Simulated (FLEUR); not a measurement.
# TiSi (Amm2) in FLEUR: notebook, part 2 of 2

FLEUR MaX-R8.1 (later development tree). Earlier steps stand in the parts before.

## 6. Single point, PBE

Input file inp.xml:

```xml
<?xml version="1.0" encoding="UTF-8" standalone="no"?>
<fleurInput fleurInputVersion="0.39">
   <comment>
      TiSi                                                                                                
   </comment>
   <calculationSetup>
      <cutoffs Kmax="4.6" Gmax="14.3" GmaxXC="14.3" numbands="0"/>
      <scfLoop itmax="60" minDistance="0.00001" maxIterBroyd="15" imix="Anderson" alpha="0.05" precondParam="0.0" spinf="2.0" sdNocoIR="T"/>
      <coreElectrons ctail="T" frcor="F" kcrel="0" coretail_lmax="0"/>
      <xcFunctional name="pbe" relativisticCorrections="F"/>
      <magnetism jspins="1"/>
      <soc l_soc="F" theta="0.0" phi="0.0" spav="F"/>
      <expertModes spex="0" secvar="F"/>
      <geometryOptimization l_f="F" forcealpha="1.0" forcemix="BFGS" epsdisp="0.00001" epsforce="0.00001"/>
      <ldaU l_linMix="F" mixParam="0.05" spinf="1.0"/>
   </calculationSetup>
   <cell>
      <bzIntegration valenceElectrons="24.0" mode="hist" fermiSmearingEnergy="0.00183747">
         <kPointListSelection listName="default-1"/>
         <!-- k-points included here -->
         <xi:include xmlns:xi="http://www.w3.org/2001/XInclude" href="kpts.xml"> </xi:include>
      </bzIntegration>
      <!-- symmetry operations included here -->
      <xi:include xmlns:xi="http://www.w3.org/2001/XInclude" href="sym.xml"> </xi:include>
      <bulkLattice scale="1.0">
         <bravaisMatrix>
            <row-1>    7.1789731713230447     0.0000000000000000     0.0000000000000000</row-1>
            <row-2>    0.0000000000000000     3.4141625201364461     4.0430331387853320</row-2>
            <row-3>    0.0000000000000000    -3.4141625201364461     4.0430331387853320</row-3>
         </bravaisMatrix>
      </bulkLattice>
   </cell>
   <atomSpecies>
      <species name="Titanium (Ti)" element="Ti" atomicNumber="22">
         <mtSphere radius="2.41" gridPoints="807" logIncrement="0.015"/>
         <atomicCutoffs lmax="10" lnonsphr="10"/>
         <electronConfig flipSpins="F">
            <coreConfig>(1s1/2) (2s1/2) (2p1/2) (2p3/2)</coreConfig>
            <valenceConfig>(3s1/2) (3p1/2) (3p3/2) (4s1/2) (3d3/2) (3d5/2)</valenceConfig>
            <stateOccupation state="(3d3/2)" spinUp="0.400000" spinDown="0.400000"/>
            <stateOccupation state="(3d5/2)" spinUp="0.600000" spinDown="0.600000"/>
         </electronConfig>
         <energyParameters s="4" p="4" d="3" f="4"/>
         <lo type="SCLO" l="0" n="3" eDeriv="0"/>
         <lo type="SCLO" l="1" n="3" eDeriv="0"/>
         <lo type="SCLO" l="1" n="3" eDeriv="1"/>
         <lo type="SCLO" l="2" n="3" eDeriv="2"/>
         <lo type="SCLO" l="3" n="4" eDeriv="2"/>
      </species>
      <species name="Silicon (Si)" element="Si" atomicNumber="14">
         <mtSphere radius="2.13" gridPoints="711" logIncrement="0.016"/>
         <atomicCutoffs lmax="9" lnonsphr="9"/>
         <electronConfig flipSpins="F">
            <coreConfig>(1s1/2)</coreConfig>
            <valenceConfig>(2s1/2) (2p1/2) (2p3/2) (3s1/2) (3p1/2) (3p3/2)</valenceConfig>
            <stateOccupation state="(3p1/2)" spinUp="0.333333" spinDown="0.333333"/>
            <stateOccupation state="(3p3/2)" spinUp="0.666667" spinDown="0.666667"/>
         </electronConfig>
         <energyParameters s="3" p="3" d="3" f="4"/>
         <lo type="SCLO" l="0" n="2" eDeriv="0"/>
         <lo type="SCLO" l="1" n="2" eDeriv="0"/>
         <lo type="SCLO" l="2" n="3" eDeriv="2"/>
         <lo type="SCLO" l="3" n="4" eDeriv="2"/>
      </species>
   </atomSpecies>
   <atomGroups>
      <atomGroup species="Titanium (Ti)">
         <relPos label="                   1">.0000000000 .0448360000 .0448360000</relPos>
         <force calculate="T" relaxXYZ="TTT"/>
      </atomGroup>
      <atomGroup species="Silicon (Si)">
         <relPos label="                   2">1.000/2.000 -.4433360000 -.4433360000</relPos>
         <force calculate="T" relaxXYZ="TTT"/>
      </atomGroup>
   </atomGroups>
   <output dos="F" band="F" slice="F">
      <checks vchk="F" cdinf="F"/>
      <bandDOS minEnergy="-.5*Htr" maxEnergy="0.5*Htr" sigma="0.015" storeEVData="T"/>
      <vacuumDOS vacdos="F" integ="F" star="F" nstars="0" locx1="0.0" locy1="0.0" locx2="0.0" locy2="0.0" nstm="0" tworkf="0.0"/>
      <unfoldingBand unfoldBand="F" supercellX="1" supercellY="1" supercellZ="1"/>
      <plotting iplot="0" polar="F">
         <plot TwoD="T" vec1="  1.0  0.0  0.0" vec2="  0.0  1.0  0.0" vec3="  0.0  0.0  1.0" zero="  0.0  0.0  0.0" file="plot"/>
      </plotting>
      <chargeDensitySlicing numkpt="0" minEigenval="0.0" maxEigenval="0.0" nnne="0" pallst="F"/>
      <specialOutput eonly="F"/>
      <moessbauerParams electricFieldGradient="T" isomerShift="T" coreHyperfine="T" valenceHyperfine="T"/>
      <magneticCircularDichroism mcd="F" energyLo="-10.0" energyUp="0.0"/>
   </output>
  <!-- We include the file relax.xml here to enable relaxations (see documentation) -->
  <xi:include xmlns:xi="http://www.w3.org/2001/XInclude" href="relax.xml"> <xi:fallback/> </xi:include>
</fleurInput>
```

Input file crystal.txt:

```
TiSi
&input cartesian=F /
3.7989490000  0.0000000000  0.0000000000
0.0000000000  1.8066970000  2.1394810000
0.0000000000  -1.8066970000  2.1394810000
1.8897261246
1.0 1.0 1.0

2
22 0.0000000000  0.0448360000  0.0448360000
14 0.5000000000  0.5566640000  0.5566640000

&kpt div1=7 div2=10 div3=10 gamma=T /
```

Potentials or basis: all-electron, FLAPW.

Run with:

```bash
$ inpgen -f crystal.txt -profile fastHighL
$ # inp.xml edited to the form shown
$ fleur_MPI
```

The log of the run:

```text
Welcome to FLEUR        (www.flapw.de)
      MaX-Release 8.1          (www.max-centre.eu)

 ========== k-point set info ==========
 Selected k-point list: default-1
 k-point list type: mesh
 7 x 10 x 10
 Number of k points: 124

 ------------Calculation Setup---------------------------
 Number of MPI-tasks      :            1
 Number of PE/node        :            1
 Number of OMP-threads    :            1
 Most efficient MPI parallelization for:
           1           2           4          31          62         124
 Additional eigenvalue parallelization possible
 Number of basis functions:          405
 Approximate size of matrices (H+S) per k-point:         0.005 GB
 --------------------------------------------------------
 Iteration:     1   Distance:       7.53398746 me/bohr^3
 Iteration:     2   Distance:       7.01354383 me/bohr^3
 Iteration:     3   Distance:       3.28110197 me/bohr^3
 Iteration:     4   Distance:       1.72900308 me/bohr^3
 Iteration:     5   Distance:       1.21145042 me/bohr^3
 Iteration:     6   Distance:       0.32164539 me/bohr^3
 Iteration:     7   Distance:       0.33528068 me/bohr^3
 Iteration:     8   Distance:       0.04753831 me/bohr^3
 Iteration:     9   Distance:       0.02897819 me/bohr^3
 Iteration:    10   Distance:       0.00567914 me/bohr^3
 Iteration:    11   Distance:       0.00387860 me/bohr^3
 Iteration:    12   Distance:       0.00030691 me/bohr^3
 Iteration:    13   Distance:       0.00013539 me/bohr^3
 Iteration:    14   Distance:       0.00009455 me/bohr^3
 Iteration:    15   Distance:       0.00002283 me/bohr^3
 Iteration:    16   Distance:       0.00001900 me/bohr^3
 Iteration:    17   Distance:       0.00000843 me/bohr^3

 ********************************************************************
 Run finished successfully
 Stop message:
   all done
 ********************************************************************
```

out.xml (last iteration):

```text
<iteration numberForCurrentRun="   17" overallNumber="   17">
         <energyParameters units="Htr">
            <atomicEP atomType="1" spin="1" branch="4s" branchLowest="-1.65" branchHighest="2.25" value="0.2602432148"/>
            <atomicEP atomType="1" spin="1" branch="4p" branchLowest="-0.75" branchHighest="2.74" value="0.3700064578"/>
            <atomicEP atomType="1" spin="1" branch="3d" branchLowest="-9.99" branchHighest="0.66" value="0.3941455949"/>
            <atomicEP atomType="1" spin="1" branch="4f" branchLowest="-9.99" branchHighest="3.14" value="0.6525176135"/>
[... 97 lines left out ...]
            </atomTypeDependentContributions>
            <tkbTimesEntropy value="0.0003159060"/>
            <freeEnergy value="-1143.8936483507"/>
            <extrapolationTo0K value="-1143.8934903977"/>
         </totalEnergy>
         <densityConvergence units="me/bohr^3">
            <chargeDensity spin="1" distance="0.0000084307"/>
         </densityConvergence>
      </iteration>
```

It took 2.9 min on 1 thread of Arm Neoverse V2, shared host; peak memory 0.1 GiB.

Results:

* Free energy: -31126.9319 eV
* Band gap on the k mesh: none (metal or under the smearing width)
* Valence electrons inside the program's atomic spheres: Ti 10.52; Si 10.07 (radii Ti 2.41, Si 2.13 bohr)

Core levels (eV from the Fermi level):
```
atom                                                   levels
1 Ti  1s1/2 -4862.0, 2s1/2 -530.9, 2p1/2 -442.0, 2p3/2 -436.2
2 Si                                            1s1/2 -1780.3
```

## 7. The runs side by side

```tsv
inpgen profile	gmax	lmax	lnonsphr	kmax	gap on the mesh (eV)
veryFastHighL	17.5 1/bohr	Ti 9, Si 8	Ti 7, Si 6	3.5 1/bohr	none
fast	20 1/bohr	Ti 7, Si 6	Ti 5, Si 4	4 1/bohr	none
moderate	22.5 1/bohr	Ti 9, Si 8	Ti 7, Si 6	4.5 1/bohr	none
precise	25 1/bohr	Ti 12, Si 11	Ti 8, Si 8	5 1/bohr	none
-	14.3 1/bohr	Ti 10, Si 9	Ti 10, Si 9	4.6 1/bohr	none
```

Alike in all rows: task single point; level PBE; potentials or basis all-electron, FLAPW; no spin polarisation; cell as given; k mesh 7 × 10 × 10; smearing fermi-dirac 0.05 eV.

Every run on the cell as given and a fine mesh finds a metal.

Compare energies only between runs with the same functional and basis.
